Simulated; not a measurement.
# SnPt3 (Pm-3m): reference runs

How does SnPt3 come out in PBEsol? The cell is run as given and disturbed.

Program: an electronic-structure code. These are calculated values, not measurements. Logs are shortened: lines on timing, memory, paths and dates and some standing lists are left out, and cuts for length are marked.

## 1. Starting point

The structure is cubic, space group Pm-3m (No. 221). The conventional cell has a = 4.000 Å, b = 4.000 Å, c = 4.000 Å, α = 90.00°, β = 90.00°, γ = 90.00°. Pt (site symmetry 4/mmm) has 8 Pt at 2.83 Å and 4 Sn at 2.83 Å as nearest neighbours. Sn (site symmetry m-3m) is surrounded by 12 Pt at 2.83 Å.

## 2. Single point, PBEsol

File input.yaml:

```yaml
crystal:
  lattice:
    - [4.0, 0.0, 0.0]
    - [0.0, 4.0, 0.0]
    - [0.0, 0.0, 4.0]
  atoms:
    - { symbol: Pt, position: [0.5, 0.5, 0.0] }
    - { symbol: Pt, position: [0.5, 0.0, 0.5] }
    - { symbol: Pt, position: [0.0, 0.5, 0.5] }
    - { symbol: Sn, position: [0.0, 0.0, 0.0] }
hamiltonian:
  xc: pbesol
  pseudopotentials: { kind: paw }
kpoints:
  mp_grid: { grid: [7, 7, 7] }
scf:
  occupations: { method: fermi_dirac, width: 0.05 }
output:
  forces: true
  stress: true
  eigenvalues: true
```

Potentials or basis: built-in PAW.

Command:

```sh
dft run input.yaml --threads 2 --pin off --max-ram 5632MiB --backend cpu --events-out ev --progress --plain --runs-dir out
```

The log of the run:

```text
Warning: RAYON_NUM_THREADS=2 ignored (pool sized by the plan → 2); use --threads N
Engine: dft, x86_64-unknown-linux-gnu
Pseudopotentials: kind: paw
Pseudopotential: Pt, paw, valence charge 18, recommended cutoff 420 eV (normal), Pt.paw
Pseudopotential: Sn, paw, valence charge 14, recommended cutoff 420 eV (normal), Sn.paw
Functional definition: PBEsol
  exchange = pbesol_x
  correlation = pbesol_c
Crystal: 4 atoms, lattice volume = 64.000 Å³
Basis set: ecut = 420 eV, 1237 PW (Γ), exchange–correlation on 54×54×54 points (8 copies of the dense FFT grid, shifted against one another)
Bands: 41, of which v1, the nominal top of the filled ones, is band 34 counted from 1 (33 counted from 0)
Symmetry: 48 space group operations
Space group: Pm-3m (ITA 221), of the structure as read, at distance tolerance 4.0e-5 Å
k-points: 20 of 343
Non-local potential: Pt, projectors of the file, l = 0: 3, l = 1: 2, l = 2: 2, l = 3: 1
Non-local potential: Sn, projectors of the file, l = 0: 2, l = 1: 2, l = 2: 2, l = 3: 2
PAW form: soft (Blöchl's): semilocal exchange-correlation on the pseudo side does not see the compensation charge
PAW frozen core: Pt, regenerated for the run's functional, and the local potential with it (the file was generated under x = pbe(κ = 0.804, μ = 0.2195149727645171), c = pbe(β = 0.06672455060314922))
PAW frozen core: Sn, regenerated for the run's functional, and the local potential with it (the file was generated under x = pbe(κ = 0.804, μ = 0.2195149727645171), c = pbe(β = 0.06672455060314922))
PAW one-centre angular grid: Pt, 590 points (default); XC on 64 Gauss nodes
PAW one-centre angular grid: Sn, 590 points (default); XC on 64 Gauss nodes
Initial density: superposition of atomic densities (neutral atoms: chi_scale 0, normalization atom), corrected by the library's trained network
Initial wavefunctions: pseudopotential atomic-orbital guess
Functional: x = pbesol(κ = 0.804, μ = 0.12345679012345678), c = pbesol(β = 0.046)
SCF iter   1: F=—  HF=-43102.834173 eV  |F-HF|=—  |Δ(HF+E_count)|=         —  Δρ=4.95e-3  dr2=9.92e-3  ethr=1.77e-3  ⟨swp⟩=6.5  Hψ=3153  notcnv=0  defer=1
preconditioner: auto → Resta (q_TF=auto, 2.756 Å⁻¹)  ε∞=6.8  [insulator: Δε(μ)=0.220 eV  Ē_g=12.820 eV  σ=0.050 eV  W_gap=0.78  n_scr=26 (ndim 8)  ℏωp=30.8 eV  f_vac=0.000  D(μ)=0.50/eV (n_scr^D=0)  ε∞_Penn≈6.8]
SCF iter   2: F=—  HF=-43102.832038 eV  |F-HF|=—  |Δ(HF+E_count)|=   2.13e-3  Δρ=2.47e-3  dr2=2.32e-3  ethr=1.46e-5  ⟨swp⟩=2.5  Hψ=1472  notcnv=0  defer=12
SCF iter   3: F=—  HF=-43102.831532 eV  |F-HF|=—  |Δ(HF+E_count)|=   5.07e-4  Δρ=4.46e-4  dr2=1.13e-4  ethr=3.41e-6  ⟨swp⟩=2.0  Hψ=1197  notcnv=0  defer=12
SCF iter   4: F=—  HF=-43102.831507 eV  |F-HF|=—  |Δ(HF+E_count)|=   2.43e-5  Δρ=7.02e-5  dr2=2.90e-6  ethr=1.66e-7  ⟨swp⟩=2.1  Hψ=1071  notcnv=0  defer=12
SCF iter   5: F=—  HF=-43102.831529 eV  |F-HF|=—  |Δ(HF+E_count)|=   2.20e-5  Δρ=2.11e-5  dr2=2.04e-7  ethr=4.26e-9  ⟨swp⟩=2.0  Hψ=1198  notcnv=0  defer=12
SCF iter   6: F=-43102.831529 eV  HF=-43102.831529 eV  |F-HF|=8.08e-10  |Δ(HF+E_count)|=   3.57e-8  Δρ=3.04e-6  dr2=3.42e-9  ethr=1.47e-10  ⟨swp⟩=7.8  Hψ=3205  notcnv=0
SCF 1 converged in 6 iterations: F = -43102.831529 eV  dr2 = 3.42e-9
SCF converged after 6 iterations
Free energy (F): -43102.831529 eV
Harris-Foulkes:  -43102.831529 eV  (|F-HF|=8.08e-10)
Internal energy: -43102.826686 eV  (E = F + TS)
E sigma→0 (E₀):  -43102.829107 eV
Entropy (-TS):   -0.004843 eV (-1.211 meV/atom)
Fermi energy:    21.618974 eV
--- Per-component energies (eV) ---
  E_band       = -429.912817
  E_kinetic    = 2109.076865
  E_local      = -5170.244913  (includes V_loc(G=0)·N_el)
  E_nonlocal   = 580.984441
  E_hartree    = 2146.905577
  E_xc         = -1161.754820
  E_vxc        = -1006.612030  (∫ρ·V_xc dr)
  E_paw        = -32020.292088  (= ΣΔE_a)
  E_vpaw       = -1236.928456  (= ΣTr[D̂ρ^β])
  E_aug_tail   = 0.000561  (compensation charges beyond the density's cutoff)
  E_ewald      = -9588.648090
  E_core_change = 1.145783  (= ΣΔE_core)
  E_smearing   = -0.004843  (= −TS)
  E_closure    = -0.000000  (closes the sum)
  Σ components = -43102.831529   (vs F -43102.831529, Δ=0.00e0)
--- Forces (eV/Å), atoms counted from 1 ---
  atom   1  Pt     0.00000000    -0.00000000     0.00000000
  atom   2  Pt     0.00000000    -0.00000000     0.00000000
  atom   3  Pt     0.00000000     0.00000000     0.00000000
  atom   4  Sn    -0.00000000    -0.00000000    -0.00000000
  max |Σ_I F_I| component: 1.17e-28 eV/Å
--- Stress (GPa, compression-positive) ---
        1.059341      -0.000000       0.000000
       -0.000000       1.059341       0.000000
        0.000000       0.000000       1.059341
  P = ⅓ Tr σ = 1.0593 GPa (10.593 kbar)
--- Band table (eV; the first three rows and the last of 20) ---
  k-point 0: bands = ["-76.9419", "-76.9168", "-76.9168", "-31.2767", "-31.2767", "-31.2767", "-31.1425", "-31.1425", "-31.1425", "-31.0040", "-31.0040", "-31.0040", "-0.3565", "-0.3565", "-0.3408", "-0.3408", "-0.3408", "9.4777", "14.3547", "15.7678", "15.7678", "15.8579", "15.8579", "15.8579", "18.9210", "18.9210", "18.9210", "20.2558", "20.2558", "20.2558", "20.3179", "20.3179", "21.1595", "21.7025", "21.7025", "21.7025", "24.5092", "27.8136", "27.8136", "29.2874", "29.2875"]
  k-point 1: bands = ["-76.9408", "-76.9179", "-76.9168", "-31.2695", "-31.2695", "-31.2652", "-31.1446", "-31.1446", "-31.1430", "-31.0169", "-31.0093", "-31.0093", "-0.3533", "-0.3481", "-0.3402", "-0.3378", "-0.3378", "9.7082", "14.4951", "15.5760", "15.9132", "15.9235", "15.9235", "15.9674", "18.4709", "18.4709", "18.8149", "19.3093", "20.2562", "20.3030", "20.3102", "20.3102", "20.9382", "21.7032", "22.1145", "22.1145", "24.8229", "27.6392", "27.7613", "29.3922", "29.3922"]
  k-point 2: bands = ["-76.9378", "-76.9208", "-76.9168", "-31.2510", "-31.2510", "-31.2334", "-31.1510", "-31.1510", "-31.1442", "-31.0519", "-31.0218", "-31.0218", "-0.3462", "-0.3390", "-0.3310", "-0.3310", "-0.3291", "10.3718", "14.4278", "15.2659", "16.0522", "16.0619", "16.0619", "16.5233", "17.9811", "17.9811", "18.3585", "18.5648", "19.6903", "19.7743", "19.7743", "20.0721", "20.5090", "21.7047", "23.4414", "23.4414", "24.1184", "27.6358", "28.7163", "28.7163", "29.0116"]
  k-point 19: bands = ["-76.9259", "-76.9247", "-76.9247", "-31.3113", "-31.2698", "-31.2693", "-31.2693", "-31.0584", "-31.0584", "-31.0564", "-30.9970", "-30.9970", "-0.3544", "-0.3544", "-0.3541", "-0.2955", "-0.2955", "11.9513", "14.9216", "15.2538", "15.2538", "17.3699", "17.4148", "17.4148", "17.6960", "17.7641", "17.7641", "19.0377", "19.0627", "19.0627", "19.6037", "19.6037", "20.5235", "21.2573", "21.3301", "21.3301", "22.8459", "25.2368", "25.2368", "26.1023", "33.7656"]
```

Wall time 1.3 s (2 threads of AMD EPYC 7R43 (Zen 3), shared host); peak memory 0.42 GiB.

Results:

| Property | Result |
| --- | --- |
| Free energy | -43102.8315 eV |
| Pressure | 1.1 GPa |
| Band gap on the k mesh | none (metal or under the smearing width) |

Levels at points of the mesh, in eV from the Fermi level:
```tsv
k point	band 31	band 32	band 33	band 34	band 35	band 36	band 37	band 38
(0.00, 0.00, 0.00)	-1.30	-1.30	-0.46	0.08	0.08	0.08	2.89	6.19
```

Caveat: the PAW data sets come from PBE, with cores solved anew for the run's functional, which leaves a small shift of forces and pressure. Spin-orbit coupling is left out, which matters for the levels of Pt.

## 3. Single point, PBEsol (atoms moved at random, drawn with an rms of 0.05 Å)

File input.yaml:

```yaml
crystal:
  lattice:
    - [4.0, 0.0, 0.0]
    - [0.0, 4.0, 0.0]
    - [0.0, 0.0, 4.0]
  atoms:
    - { symbol: Pt, position: [0.505398, 0.497133, 0.011572] }
    - { symbol: Pt, position: [0.507336, 0.007807, 0.504288] }
    - { symbol: Pt, position: [0.002428, 0.504633, 0.492831] }
    - { symbol: Sn, position: [-0.006824, 0.004308, -0.008313] }
hamiltonian:
  xc: pbesol
  pseudopotentials: { kind: paw }
kpoints:
  mp_grid: { grid: [7, 7, 7] }
scf:
  occupations: { method: fermi_dirac, width: 0.05 }
output:
  forces: true
  stress: true
  eigenvalues: true
```

Potentials or basis: built-in PAW.

Command:

```sh
dft run input.yaml --threads 2 --pin off --max-ram 5632MiB --backend cpu --events-out ev --progress --plain --runs-dir out
```

Wall time 14 s (2 threads of AMD EPYC 7R43 (Zen 3), shared host); peak memory 0.61 GiB.

Results (log left out):

| Quantity | Value |
| --- | --- |
| Free energy | -43102.7954 eV |
| Pressure | 1.5 GPa |
| Largest force | 0.673 eV/Å |
| Band gap on the k mesh | none (metal or under the smearing width) |

Forces on the atoms (eV/Å):
```
Pt  -0.286  0.325 -0.515
Pt  -0.337 -0.323  0.069
Pt   0.265  0.134  0.364
Sn   0.358 -0.135  0.082
```

Stress tensor (GPa, compression positive):
```
 1.65 -0.08  0.26
-0.08  1.28 -0.06
 0.26 -0.06  1.70
```

Levels at points of the mesh, in eV from the Fermi level:
```tsv
k point	band 32	band 33	band 34	band 35	band 36	band 37
(0.00, 0.00, 0.00)	-1.13	-0.43	0.08	0.08	0.08	2.89
```

Caveat: the PAW data sets come from PBE, with cores solved anew for the run's functional, which leaves a small shift of forces and pressure.
